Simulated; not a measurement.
A crystal relaxed with r2SCAN in a plane-wave code has space group P4/mmm (No. 123) and a = 3.800 Å, c = 5.368 Å.

```
atom  site       x       y       z
  Ba    1d  0.5000  0.5000  0.5000
  Sr    1a  0.0000  0.0000  0.0000
  Xx    1c  0.5000  0.5000  0.0000
  Xx    1b  0.0000  0.0000  0.5000
```

The r2SCAN gap is indirect, 2.62 eV (M to Γ), below the direct gap of 2.64 eV at M. Least and direct gap differ so little that the kind isn't settled. A second conduction valley, at M, lies only 19 meV higher, so their order isn't settled. The HSE06 gap is indirect, 3.59 eV (M to Γ), below the direct gap of 3.61 eV at M. A second conduction valley, at M, lies only 22 meV higher, so their order isn't settled. Meshes: r2SCAN 6×6×6, HSE06 4×4×4. r2SCAN's ε∞ is 3.7 in all directions.

**Question.** Which element is Xx?
A. S
B. Te
C. O
D. Se

**Answer.** C. Xx is O: a 4-atom cell of BaSrO2 (P4/mmm) from a materials database. Around Ba lie 6 O at 2.68–2.69 Å; around Sr lie 6 O at 2.68–2.69 Å; around O lie 2 Ba at 2.68 Å and 4 Sr at 2.69 Å; around O lie 2 Sr at 2.68 Å and 4 Ba at 2.69 Å.

Spin-unpolarised throughout; all numbers are computed.

Spin-orbit coupling is left out.

The meshes of the hybrids are coarse, so their gaps aren't converged to the digits shown.

Timing: 8 timed runs behind this (inputs of 4 atoms) took 2.5 to 70 s of wall time each (median 13 s), on 2 threads of Arm Neoverse V2. Of these: r2SCAN single point, 6.5 s; r2SCAN relaxation, 16 s; HSE06 single point, 48 s. Each time covers all that its run computed. The hosts were shared, so the times are rough. The program was a development build.
